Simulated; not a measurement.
**NiO2: the effect of functional**

Crystal: NiO2.

```
Ni O
1.0
     2.81732    0.00000    0.00000
    -1.40866    2.43987    0.00000
     0.00000    0.00000    4.64886
Ni O
1 2
Direct
  0.00000 0.00000 0.50000
  0.33333 0.66667 0.29396
  0.66667 0.33333 0.70604
```

The cell comes from a database or a generator and needn't be the stable form of this composition.

The cell isn't the ideal one: volume scaled by 1.02.

Alike in all runs:

```yaml
Program: an electronic-structure code
Task: single point
Potentials_or_basis: all-electron LAPW, scalar-relativistic
Basis_error_allowed: 0.002 eV/atom
k_mesh: 11 × 11 × 6
Occupations: fermi-dirac, width 0.05 eV
Spin: collinear spin, ferromagnetic start
Starting_moments: "[1.0, 0.0, 0.0] μB"
```

| functional | cutoff | gap on the mesh (eV) | pressure (GPa) | largest force (eV/Å) |
| --- | --- | --- | --- | --- |
| LDA | 433 eV (chosen from the basis error) | ? | ? | ? |
| PBEsol | 434 eV (chosen from the basis error) | 0.88 | -8.1 | 0.72 |
| r2SCAN | 434 eV (chosen from the basis error) | 1.36 | -8.8 | 0.67 |

Task: What does the run with functional LDA give?

Result: gap on the mesh 0.81 eV; pressure -14.3 GPa; largest force 1.10 eV/Å.

Caveats: an odd mesh through Γ misses points on the zone boundary, where band edges often lie; the starting moments weren't kept; forces of over 1 eV/Å show positions far from the minimum, so gaps and moduli don't describe the material at rest (some runs).

Runs at the PBE level aren't shown here.

Wall time of the runs with 3 atoms in the input: LDA single point, 29 s; PBEsol single point, 32 s; r2SCAN single point, 48 s. They ran on 4 threads of Intel Xeon at 2.7 GHz. Launch command: `dft run input.yaml --threads 4 --pin off --max-ram 12288MiB --backend cpu --events-out ev --progress --plain --runs-dir out`. Each time covers all that its run computed. The hosts were shared, and the program was a development build.
